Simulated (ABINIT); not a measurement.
Runs of ABINIT 10.8.3 (patched build) on Sn2Ir. The structure is cubic, space group Fm-3m (No. 225). The conventional cell has a = 6.338 Å, b = 6.338 Å, c = 6.338 Å, α = 90.00°, β = 90.00°, γ = 90.00°. Around Ir (site symmetry m-3m) lie 8 Sn at 2.74 Å. Around Sn (site symmetry -43m) lie 4 Ir at 2.74 Å. 

```csv
level,gap on the mesh (eV),pressure (GPa)
r2SCAN,none,1.4
BLYP,none,12.4
SCAN,none,-1.9
PBEsol,none,(b)
AM05,none,(a)
LDA,none,-2.7
```

Alike in all rows: task band structure; potentials or basis JTH PAW PBE v2.0; no spin polarisation; cell as given; k mesh 7 × 7 × 7; cutoff (eV) 707; smearing fermi-dirac 0.05 eV.

Task: Fill in the values left out.

Result: (a) -0.7; (b) -0.1.

Caveats: the PAW data sets were made with another functional, which shifts forces and pressure a little; spin-orbit coupling is left out, which moves the levels of the heavy elements.

A k mesh can miss the band edges, and the runs leave out spin-orbit coupling on Ir, Sn.

A gap of «none» marks a metal or a gap under the smearing width.

Timing: 6 timed runs behind this (inputs of 3 atoms) took 4.2 to 12 min of wall time each (median 4.4 min), on one thread of Arm Neoverse V2. Of these: BLYP band structure, 4.2 min; SCAN band structure, 12 min. Each time covers all that its run computed. The hosts were shared with other jobs, which can slow a run.
